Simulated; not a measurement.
Input for the program (plane-wave DFT, PAW):

```yaml
crystal:
  lattice:
    - [3.5329017704, 0.0, 0.0]
    - [-1.7664508851, 3.0595826823, 0.0]
    - [0.0, 0.0, 8.6194605555]
  atoms:
    - { symbol: Nb, position: [0.0, 0.0, 0.5] }
    - { symbol: In, position: [0.66666667, 0.33333333, 0.0] }
    - { symbol: S, position: [0.66666667, 0.33333333, 0.6662825768] }
    - { symbol: S, position: [0.66666667, 0.33333333, 0.3337174232] }
basis:
  ecutwfc: 420
kpoints:
  mp_grid: { grid: [15, 15, 6] }
hamiltonian:
  xc: pbe
scf:
  occupations: { method: gaussian, width: 0.1 }
output:
  forces: true
  stress: true
  eigenvalues: true
  populations: true
```

Launched with
```bash
dft run input.yaml --threads 1 --pin off --max-ram 1331MiB --backend cpu --events-out ev --progress --plain --runs-dir out
```

Computed with an electronic-structure code, DFT PBE, scalar-relativistic, plane waves, PAW.

From the run's log, abridged:

```
Pseudopotentials: kind: paw
Pseudopotential: Nb, paw, valence charge 13, recommended cutoff 420 eV (normal)
Pseudopotential: In, paw, valence charge 13, recommended cutoff 420 eV (normal)
Pseudopotential: S, paw, valence charge 6, recommended cutoff 420 eV (normal)
Functional definition: PBE
Crystal: 4 atoms, lattice volume = 93.170 Å³
Basis set: ecut = 420 eV, 1823 PW (Γ), exchange–correlation on 48×48×120 points (8 copies of the dense FFT grid, shifted against one another)
Bands: 23, of which v1, the nominal top of the filled ones, is band 19 counted from 1 (18 counted from 0)
Symmetry: 12 space group operations
Space group: P-6m2 (ITA 187), of the structure as read, at distance tolerance 4.5e-5 Å
k-points: 108 of 1350 (time reversal used)
Initial density: superposition of atomic densities (neutral atoms: chi_scale 0, normalization atom), corrected by the library's trained network
Initial wavefunctions: pseudopotential atomic-orbital guess
Functional: x = pbe(κ = 0.804, μ = 0.21951497), c = pbe(β = 0.06672455)
SCF iter   1: F=—  HF=-11957.603961 eV  |F-HF|=—  |Δ(HF+E_count)|=         —  Δρ=4.31e-3  dr2=7.07e-2  ethr=1.77e-3  ⟨swp⟩=5.6  Hψ=11514  notcnv=0
SCF iter   2: F=—  HF=-11957.601384 eV  |F-HF|=—  |Δ(HF+E_count)|=   2.58e-3  Δρ=2.38e-3  dr2=2.23e-2  ethr=1.86e-4  ⟨swp⟩=1.1  Hψ=3358  notcnv=0  defer=1
SCF iter   3: F=—  HF=-11957.600487 eV  |F-HF|=—  |Δ(HF+E_count)|=   8.97e-4  Δρ=9.00e-4  dr2=5.30e-3  ethr=5.86e-5  ⟨swp⟩=1.2  Hψ=2494  notcnv=0  defer=3
SCF iter   4: F=—  HF=-11957.599785 eV  |F-HF|=—  |Δ(HF+E_count)|=   7.02e-4  Δρ=3.72e-4  dr2=1.79e-4  ethr=1.39e-5  ⟨swp⟩=1.6  Hψ=2612  notcnv=0  defer=3
SCF iter   5: F=—  HF=-11957.599802 eV  |F-HF|=—  |Δ(HF+E_count)|=   1.68e-5  Δρ=1.27e-4  dr2=3.31e-5  ethr=4.70e-7  ⟨swp⟩=2.0  Hψ=3406  notcnv=0  defer=3
SCF iter   6: F=—  HF=-11957.599870 eV  |F-HF|=—  |Δ(HF+E_count)|=   6.80e-5  Δρ=3.40e-5  dr2=1.93e-6  ethr=8.72e-8  ⟨swp⟩=2.4  Hψ=3558  notcnv=0  defer=3
SCF iter   7: F=—  HF=-11957.599871 eV  |F-HF|=—  |Δ(HF+E_count)|=   1.15e-6  Δρ=1.28e-5  dr2=3.66e-7  ethr=5.07e-9  ⟨swp⟩=2.0  Hψ=3489  notcnv=0  defer=3
SCF iter   8: F=-11957.599871 eV  HF=-11957.599871 eV  |F-HF|=5.46e-9  |Δ(HF+E_count)|=   3.13e-8  Δρ=2.87e-6  dr2=1.00e-8  ethr=2.63e-10  ⟨swp⟩=4.6  Hψ=8582  notcnv=0
the search or the solves at the SCF's close seem to have found levels that the self-consistency loop had missed (the run counts 1). By its estimate they hold under 1e-12 electrons; where the run keeps them, the occupations were computed again with them
SCF 1 converged in 8 iterations: F = -11957.599871 eV  dr2 = 1.00e-8
SCF converged after 8 iterations
Free energy (F): -11957.599871 eV
Harris-Foulkes:  -11957.599871 eV  (|F-HF|=5.46e-9)
Internal energy: -11957.593951 eV  (E = F + TS)
E sigma→0 (E₀):  -11957.596911 eV
Entropy (-TS):   -0.005920 eV (-1.480 meV/atom)
Fermi energy:    8.708732 eV
--- Per-component energies (eV) ---
  E_band       = -217.860878
  E_kinetic    = 846.893448
  E_local      = -2758.736532  (includes V_loc(G=0)·N_el)
  E_nonlocal   = 541.709325
  E_hartree    = 1027.053997
  E_xc         = -584.923887
  E_vxc        = -486.660043  (∫ρ·V_xc dr)
  E_paw        = -8425.467076  (= ΣΔE_a)
  E_vpaw       = -415.176962  (= ΣTr[D̂ρ^β])
  E_aug_tail   = 0.000037  (compensation charges beyond the density's cutoff)
  E_ewald      = -2604.123262
  E_smearing   = -0.005920  (= −TS)
--- Forces (eV/Å), atoms counted from 1 ---
  atom   1  Nb     0.00000000     0.00000000     0.00000000
  atom   2  In     0.00000000     0.00000000     0.00000000
  atom   3  S      0.00000000     0.00000000     0.78606448
  atom   4  S      0.00000000     0.00000000    -0.78606448
--- Stress (GPa, compression-positive) ---
       -6.068259       0.000000       0.000000
        0.000000      -6.068259       0.000000
        0.000000       0.000000       4.562765
  P = ⅓ Tr σ = -2.5246 GPa (-25.246 kbar)
--- Band table (eV; the first three rows and the last of 108) ---
  k-point 0: bands = ["-46.5936", "-22.6883", "-22.5998", "-22.5998", "-5.9440", "-5.7577", "-5.7577", "-5.6312", "-5.6312", "-5.3670", "-4.0289", "1.3214", "4.2724", "5.1977", "5.1977", "5.8542", "6.3366", "6.3366", "9.8665", "10.8260", "10.8260", "11.2555", "11.2555"]
  k-point 1: bands = ["-46.5936", "-22.6883", "-22.5998", "-22.5998", "-5.9231", "-5.7577", "-5.7577", "-5.6312", "-5.6312", "-5.3993", "-4.0210", "1.4335", "3.8182", "5.1988", "5.1988", "6.3344", "6.3344", "6.3820", "9.7262", "10.8200", "10.8200", "11.2676", "11.2676"]
  k-point 2: bands = ["-46.5936", "-22.6882", "-22.5998", "-22.5998", "-5.8723", "-5.7577", "-5.7577", "-5.6312", "-5.6312", "-5.4721", "-4.0061", "1.7492", "3.0923", "5.2010", "5.2010", "6.3302", "6.3302", "7.3130", "9.2719", "10.8088", "10.8088", "11.2912", "11.2912"]
  k-point 107: bands = ["-46.5742", "-22.7820", "-22.7344", "-22.6349", "-5.7154", "-5.6981", "-5.6980", "-5.6809", "-5.6807", "-4.2853", "-3.6618", "3.5722", "3.9992", "4.0922", "4.5397", "4.9913", "5.5593", "8.5632", "8.6276", "8.8915", "9.2407", "9.6413", "11.6235"]
--- Löwdin populations: 4 sites ---
  site symbol q [e]
     0     Nb     12.6525
     1     In     12.8854
     2      S      6.1360
     3      S      6.1360
  spilling = 0.005002 (of n_electrons = 38.000000)
```

The calculation finished and met its thresholds.

Timing: the PBE single point behind this (4 atoms in its input) took 13 s (wall time) on one thread (processor not recorded). The program was a development build.
